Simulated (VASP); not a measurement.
Set up this calculation in VASP 6.6.1, as an ASE script.

```yaml
Task: single point
Functional: PBEsol
Potentials_or_basis: VASP PAW PBE potentials, release 64 (Gd, Te)
Cutoff: 500 eV
k_mesh: 7 × 7 × 7
Occupations: gaussian, width 0.05 eV
Spin: collinear spin, ferromagnetic start
Starting_moments: "[7.0, 0.0] μB"
Further_INCAR_settings: ALGO = Normal; EDIFF = 1.00e-06; NBANDS = 23
```

GdTe:

```
CELL_PARAMETERS angstrom
0.00000 3.11293 3.11293
3.11293 0.00000 3.11293
3.11293 3.11293 0.00000
ATOMIC_POSITIONS crystal
Gd 0.00000 0.00000 0.00000
Te 0.50000 0.50000 0.50000
```

The cell comes from a database or a generator and needn't be the stable form of this composition.

One way to write it, as run:

run.py

```python
from ase.calculators.vasp import Vasp
from ase.dft.bandgap import bandgap
from ase.spacegroup import crystal

atoms = crystal(
    ['Gd', 'Te'],
    basis=[[0.0, 0.0, 0.0], [0.5, 0.0, 0.0]],
    spacegroup=225,
    setting=1,
    cellpar=[6.22585746, 6.22585746, 6.22585746, 90.0, 90.0, 90.0],
    primitive_cell=True,
)
atoms.set_initial_magnetic_moments([7.0, 0.0])
calc = Vasp(
    directory='calc',
    xc='pbesol',
    pp='PBE',
    setups='minimal',
    prec='Accurate',
    encut=500,
    ediff=1e-06,
    ismear=0,
    sigma=0.05,
    lreal=False,
    lasph=True,
    nelm=100,
    algo='Normal',
    isif=2,
    lwave=False,
    lcharg=False,
    ispin=2,
    lorbit=11,
    lmaxmix=6,
    kpts=[7, 7, 7],
    gamma=True,
    nbands=23,
)
atoms.calc = calc

print('energy (eV):', atoms.get_potential_energy())
print('free energy (eV):', atoms.get_potential_energy(force_consistent=True))
print('forces (eV/A):')
print(atoms.get_forces())
print('stress (eV/A^3, Voigt):', atoms.get_stress())
print('Fermi level (eV):', calc.get_fermi_level())
print('moment (muB):', atoms.get_magnetic_moment())
print('site moments (muB):', atoms.get_magnetic_moments())
gap, top, bottom = bandgap(calc)
print('band gap (eV):', gap, 'from (spin, k, band)', top, 'to', bottom)
```

Potentials or basis: VASP PAW PBE potentials, release 64 (Gd, Te).

Command:

```bash
$ python run.py
```

It gave:

```json
{"Pressure": "-2.1 GPa", "Band gap on the k mesh": "none (metal or under the smearing width)", "Net moment": "6.80 μB per cell", "Site moments": "Gd +6.63; Te -0.03 μB", "Valence electrons inside the program's atomic spheres": "Gd 15.23; Te 3.50"}
```

Caveat: the PAW data sets were made with another functional, which shifts forces and pressure a little; spin-orbit coupling is left out, which moves the levels of the heavy elements; a cell with one magnetic atom can't hold antiferromagnetic order, which such compounds often take; without U or exact exchange the f levels are misplaced, which can shift volumes.

Run time: 48 s on 1 thread of AMD EPYC 9R45 (Zen 5), with other jobs on the host, peak memory 0.2 GiB.
